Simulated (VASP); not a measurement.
**NbB2: relaxation of cell and atoms with revPBE+D3+U**

Crystal: NbB2.

```
Nb B
1.0
     3.08600    0.00000    0.00000
    -1.54300    2.67255    0.00000
     0.00000    0.00000    3.30600
Nb B
1 2
Direct
  0.00000 0.00000 0.00000
  0.66667 0.33333 0.50000
  0.33333 0.66667 0.50000
```

* Program: VASP 6.6.1
* Task: relaxation of cell and atoms
* Functional: revPBE
* Dispersion: D3
* Potentials or basis: VASP PAW PBE potentials, release 54 (Nb_sv, B)
* Cutoff: 600 eV
* k mesh: 10 × 10 × 8
* Occupations: fermi-dirac, width 0.05 eV
* Spin: collinear spin, ferromagnetic start
* Starting moments: [0.5, 0.0, 0.0] μB
* Hubbard terms: Nb d U = 1 eV, J = 0.5 eV
* LDAUTYPE: 2
* Hund's J: 0.5
* Further INCAR settings: ALGO = Normal; EDIFF = 1e-06; IBRION = 2; EDIFFG = -0.01; NSW = 40; ISIF = 3

| Quantity | Value |
| --- | --- |
| Relaxed volume | 9.00 Å³/atom |
| Relaxed cell | a = 3.075 Å, b = 3.075 Å, c = 3.296 Å, α = 90.00°, β = 90.00°, γ = 120.00° |
| Space group after relaxing (to 0.05 Å) | P6/mmm (No. 191) |
| Energy gained by relaxing | 0.9 meV/atom |
| Ionic steps | 3 |
| Pressure after relaxing | 0.0 GPa |
| Band gap on the k mesh | none (metal or under the smearing width) |
| Net moment | 0.00 μB per cell |
| Valence electrons inside the program's atomic spheres | Nb 10.75; B 2.00 |
| Dispersion energy per atom | -0.576 eV |

The path:
| step | energy change (eV) | largest force (eV/Å) | pressure (GPa) | volume (Å³) |
| --- | --- | --- | --- | --- |
| 1 | 0.0000 | 0.0000 | -3.15 | 27.27 |
| 2 | 0.0036 | 0.0000 | 4.95 | 26.57 |
| 3 | -0.0028 | 0.0000 | 0.00 | 26.99 |

Final structure:
```cif
data_structure
_symmetry_space_group_name_H-M 'P 1'
_symmetry_Int_Tables_number 1
_cell_length_a 3.0750
_cell_length_b 3.0750
_cell_length_c 3.2955
_cell_angle_alpha 90.000
_cell_angle_beta 90.000
_cell_angle_gamma 120.000
_cell_volume 26.99
loop_
_atom_site_label
_atom_site_type_symbol
_atom_site_fract_x
_atom_site_fract_y
_atom_site_fract_z
_atom_site_occupancy
Nb1 Nb 0.00000 0.00000 0.00000 1
B1 B 0.66667 0.33333 0.50000 1
B2 B 0.33333 0.66667 0.50000 1
```

Levels at points of the mesh, in eV from the Fermi level:
Spin up:
```
           k point  band 6  band 7  band 8  band 9  band 10  band 11  band 12  band 13
(0.00, 0.00, 0.00)   -4.37   -4.37   -4.36   -3.22     1.35     1.35     3.24     3.24
(0.50, 0.00, 0.00)   -9.92   -5.32   -4.53   -4.30     0.38     1.74     2.72     3.33
(0.00, 0.00, 0.50)   -8.73   -1.99   -1.99   -1.75    -1.75    -1.16    -1.16     0.69
(0.50, 0.00, 0.50)   -8.29   -6.34   -5.91   -3.43     2.26     3.09     3.61     5.22
```
Spin down:
| k point | band 7 | band 8 | band 9 | band 10 | band 11 | band 12 |
| --- | --- | --- | --- | --- | --- | --- |
| (0.00, 0.00, 0.00) | -4.37 | -4.36 | -3.22 | 1.35 | 1.35 | 3.24 |
| (0.50, 0.00, 0.00) | -5.32 | -4.53 | -4.30 | 0.38 | 1.74 | 2.72 |
| (0.00, 0.00, 0.50) | -1.99 | -1.99 | -1.75 | -1.75 | -1.16 | -1.16 |
| (0.50, 0.00, 0.50) | -6.34 | -5.91 | -3.43 | 2.26 | 3.09 | 3.61 |

Eigenvalues of the final occupation matrices:
```
    site  spin  trace               eigenvalues
site 1 d     1   1.29  0.23 0.26 0.26 0.27 0.27
site 1 d     2   1.29  0.23 0.26 0.26 0.27 0.27
```

Wall time 2.8 min on 1 thread of Intel(R) Xeon(R) Platinum 8488C (Sapphire Rapids), on a shared host, peak memory 0.22 GiB.

Caveat: the PAW data sets were made with another functional, which shifts forces and pressure a little; pairwise dispersion overbinds metals, which lowers pressure and volume; the U is typed as a test and isn't derived for this compound. The state reached can hang on the start; a lower one may exist.
